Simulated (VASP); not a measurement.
Here is a VASP 6.6.1 calculation.

File INCAR:

```
PREC = Accurate ; ENCUT = 520
EDIFF = 1E-7 ; ISMEAR = -1
SIGMA = 0.03 ; LREAL = F
LASPH = T ; NELM = 80
ALGO = Fast ; ISIF = 2
LWAVE = F ; LCHARG = T
GGA = PS ; LELF = T
LVHAR = T ; NBANDS = 20
```

File KPOINTS:

```
regular mesh
0
Gamma
  11 11 11
```

POSCAR

```
TiRh
1.0
    3.1152020000      0.0000000000      0.0000000000
    0.0000000000      3.1152020000      0.0000000000
    0.0000000000      0.0000000000      3.1152020000
Ti Rh
1 1
Direct
    0.5000000000      0.5000000000      0.5000000000
    0.0000000000      0.0000000000      0.0000000000
```

Potentials or basis: VASP PAW PBE potentials, release 64 (Ti_sv, Rh_pv).

The run is started by

```sh
$ cat potpaw_PBE.64/Ti_sv/POTCAR potpaw_PBE.64/Rh_pv/POTCAR > POTCAR
$ mpirun -np 1 vasp_std > vasp.out
```

Q: Predict the band gap on the k mesh.

A: None (metal or under the smearing width).

Q: What does it give for the pressure?

A: -8.2 GPa.

Caveat: the PAW data sets were made with another functional, which shifts forces and pressure a little.

Cost: the PBEsol single point behind this (2 atoms in its input) took 35 s of wall time on one MPI rank of Intel Xeon 6975P-C (Granite Rapids). The host was shared with other jobs, which can slow a run.
